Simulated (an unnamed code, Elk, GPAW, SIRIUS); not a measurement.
## W: programs and potentials compared

```
CELL_PARAMETERS angstrom
0.00000 2.03000 2.03000
2.03000 0.00000 2.03000
2.03000 2.03000 0.00000
ATOMIC_POSITIONS crystal
W 0.00000 0.00000 0.00000
```

This isn't the form of W at room conditions, which is bcc.

Alike in all runs: task equation of state; functional PBEsol; k mesh 11 × 11 × 11; occupations fermi-dirac, width 0.05 eV; no spin polarisation; no spin-orbit coupling.

```tsv
program and potentials	plane-wave cutoff (eV)	notes	equilibrium volume (Å³/atom)	bulk modulus (GPa)
SIRIUS, all-electron FP-LAPW, apw+lo standard	-	-	16.00	309.3
GPAW, PAW data sets generated for this functional	600	-	15.98	314.4
unnamed code, all-electron LAPW, scalar-relativistic	-	-	?	?
Elk, all-electron APW+lo, large basis	-	-	16.00	312.0
```

**Question.** Estimate from the other rows what the run with the unnamed code, all-electron LAPW, scalar-relativistic gave.

**Answer.** Equilibrium volume 16.00 Å³/atom; bulk modulus 312.3 GPa. The other rows, which needn't bracket it: equilibrium volume 15.98 to 16.00; bulk modulus 309.3 to 314.4.

The unnamed code was a development build.
